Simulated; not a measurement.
# K2MgH8C2O10 — 17O NMR of the central transition

Cell: a computed structure from the Materials Project (it need not be an observed phase), taken as it stands.

```
K Mg H C O
1.0
     6.94822    0.00000    0.00000
     0.00000    6.26948    0.00000
    -4.87818    0.00000   11.24649
K Mg H C O
4 2 16 4 20
Direct
  0.23343 0.85127 0.81740
  0.76657 0.35127 0.68260
  0.23343 0.64873 0.31740
  0.76657 0.14873 0.18260
  0.00000 0.50000 0.00000
  0.00000 0.00000 0.50000
  0.69762 0.17620 0.92312
  0.20838 0.19944 0.97842
  0.57602 0.39561 0.88660
  0.19605 0.34159 0.86217
  0.42398 0.89561 0.61340
  0.80395 0.84159 0.63783
  0.30238 0.67620 0.57688
  0.79162 0.69944 0.52158
  0.20838 0.30057 0.47842
  0.69762 0.32380 0.42312
  0.19605 0.15841 0.36217
  0.57602 0.10439 0.38660
  0.80395 0.65841 0.13783
  0.42398 0.60439 0.11340
  0.79162 0.80056 0.02158
  0.30238 0.82380 0.07688
  0.74336 0.84949 0.82409
  0.25664 0.34949 0.67591
  0.74336 0.65051 0.32409
  0.25664 0.15051 0.17591
  0.71006 0.33322 0.94347
  0.66884 0.91925 0.90010
  0.11090 0.28325 0.90573
  0.87804 0.69423 0.85238
  0.31764 0.43723 0.78061
  0.68236 0.93723 0.71939
  0.12196 0.19423 0.64762
  0.33116 0.41925 0.59990
  0.28994 0.83322 0.55653
  0.88910 0.78325 0.59427
  0.11090 0.21675 0.40573
  0.71006 0.16678 0.44347
  0.66884 0.58075 0.40010
  0.87804 0.80577 0.35239
  0.31764 0.06277 0.28061
  0.68236 0.56277 0.21939
  0.12196 0.30577 0.14761
  0.88910 0.71675 0.09427
  0.33116 0.08075 0.09990
  0.28994 0.66678 0.05653
```

Atoms are numbered from 1 in the order listed; like atoms form one site, named after its first atom.

Method: Kohn–Sham DFT, PBE, plane waves and PAW, scalar-relativistic, 420 eV cutoff, Γ-centred 3×4×2 k-points, Fermi–Dirac smearing 0.02 eV.

17O has I = 5/2 and Q = -25.58 mb (Pyykkö 2018); at 35.2 T its Larmor frequency is ν₀ = 203.3 MHz. Only the quadrupole interaction is simulated: positions count from each site's isotropic chemical shift, and J coupling is left out, as are shift anisotropy and dipolar coupling, which fast spinning averages.

(1) Simulate the second-order pattern (fast magic-angle spinning, Gaussian broadening 0.09 kHz) of site O27 (2 H at 0.99–1.01 Å, 1 Mg at 2.13 Å; also 1 K at 3.03 Å).

Answers

(1) The calculation gives C_Q = 7.71 MHz and η = 0.76, so ν_Q = 1.16 MHz and the centre of gravity lies at -10.3 ppm (-2.10 kHz).

```csv
offset (kHz),height
-5.075,0
-4.903,0
-4.731,7
-4.559,8
-4.387,10
-4.215,19
-4.043,20
-3.871,21
-3.699,22
-3.527,23
-3.355,25
-3.183,27
-3.010,29
-2.838,33
-2.666,58
-2.494,100
-2.322,77
-2.150,74
-1.978,87
-1.806,69
-1.634,55
-1.462,48
-1.290,44
-1.118,40
-0.946,37
-0.774,35
-0.602,33
-0.430,31
-0.258,29
-0.086,22
0.086,1
0.258,0
```

The largest force is 0.4 eV/Å, so the atoms aren't at the calculated equilibrium and relaxing them would move these values.

Time and hardware: the run behind this (46 atoms in its input) took 90 s on one thread of Arm Neoverse V2. Launch command: `dft run input.yaml --threads 1 --pin off --max-ram 3072MiB --backend cpu --events-out ev --progress --plain --runs-dir out`. The host was shared, so the time is rough. The program was a development build.
